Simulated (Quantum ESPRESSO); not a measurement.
InHg under changes of volume

One of the cells (24.344 Å³/atom); the others are scaled copies at fixed shape and fractional positions:

```
Hg In
1.0
     1.79600    1.03692    4.35733
    -1.79600    1.03692    4.35733
     0.00000   -2.07384    4.35733
Hg In
1 1
Direct
  0.00000 0.00000 0.00000
  0.50000 0.50000 0.50000
```

```yaml
Program: Quantum ESPRESSO 7.5
Functional: PBE
Potentials_or_basis: SSSP 1.3 efficiency PBE
Cutoff: 816 eV
Density_cutoff: 5987 eV
k_mesh: 9 × 9 × 9
Occupations: fermi-dirac, width 0.05 eV
Spin: no spin polarisation
```

```csv
volume (Å³/atom),energy over the lowest point (meV/atom),pressure (GPa)
22.883,?,?
23.370,60.27,6.5
23.857,41.97,5.3
24.344,27.05,4.3
24.831,15.23,3.3
25.318,6.33,2.4
25.805,0.00,1.6
```

What does the run at 22.883 Å³/atom give?

Energy over the lowest point 82.67 meV/atom; pressure 8.0 GPa.

Worked out: A Birch-Murnaghan fit of order 3 (a polynomial in V^(-2/3)) to the other rows has no minimum within the range. It gives 82.28 meV/atom at 22.883 Å³/atom, against the run's 82.67, and -dE/dV = 7.9 GPa, against 8.0.

Energies are extrapolated to zero smearing.

Cost: 7 timed runs behind this (PBE single point; inputs of 2 atoms) took 65 to 67 s of wall time each (median 66 s), on 2 MPI ranks of Arm Neoverse V2. Launch command: `OMP_NUM_THREADS=1 mpirun -n 2 pw.x -nk 2 -in pw.in > pw.out`. The hosts were shared with other jobs.
